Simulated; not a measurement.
**Coordination and ²⁷Al quadrupole coupling in AlH3O3**

Cell: a Materials Project structure (computed, not necessarily an observed phase), atoms as given.

Space group P-1 (No. 2); a = 5.1809, b = 6.1281, c = 7.0993 Å, α = 85.05°, β = 85.72°, γ = 81.71°.

| site | Wyckoff | site symmetry | x | y | z |
| --- | --- | --- | --- | --- | --- |
| Al1 | 2i | 1 | 0.5188 | 0.1661 | 0.8336 |
| Al3 | 2i | 1 | 0.0012 | 0.3327 | 0.6682 |
| H5 | 2i | 1 | 0.1644 | 0.9466 | 0.7911 |
| H7 | 2i | 1 | 0.6320 | 0.4582 | 0.3062 |
| H9 | 2i | 1 | 0.2770 | 0.2732 | 0.3516 |
| H11 | 2i | 1 | 0.8198 | 0.7898 | 0.9035 |
| H13 | 2i | 1 | 0.7334 | 0.0902 | 0.5011 |
| H15 | 2i | 1 | 0.2272 | 0.5927 | 0.9946 |
| O17 | 2i | 1 | 0.2397 | 0.0612 | 0.7114 |
| O19 | 2i | 1 | 0.7150 | 0.5586 | 0.2150 |
| O21 | 2i | 1 | 0.1477 | 0.3761 | 0.4165 |
| O23 | 2i | 1 | 0.6408 | 0.8626 | 0.9158 |
| O25 | 2i | 1 | 0.7276 | 0.1822 | 0.6088 |
| O27 | 2i | 1 | 0.1969 | 0.6975 | 0.0950 |

One atom of each set is listed.

All values are calculated (DFT, PBE, plane waves and PAW, scalar-relativistic, 420 eV cutoff, Γ-centred 5×4×4 k-points, Fermi–Dirac smearing 0.02 eV), not measured.

Q(²⁷Al) = 146.6 mb.

Problem. Order the Al environments from the weakest to the strongest quadrupole coupling.
A. Al1: 6 O at 1.86–1.95 Å
B. Al3: 6 O at 1.89–1.96 Å

Solution. B (1.23 MHz, η = 0.15), A (3.33 MHz, η = 0.45).

Like point charges on the first shell alone (each adding as 1/d³) would put Al3 above Al1: the covalent part of each bond and the atoms beyond the first shell count as well.

Run time: the run behind this (28 atoms in its input) took 71 s on one thread of Intel Xeon Platinum 8259CL (Skylake/Cascade Lake), with a peak memory of 0.85 GiB. Command: `dft run input.yaml --threads 1 --pin off --max-ram 2560MiB --backend cpu --events-out ev --progress --plain --runs-dir out`. The host was shared with other jobs. The program was a development build.
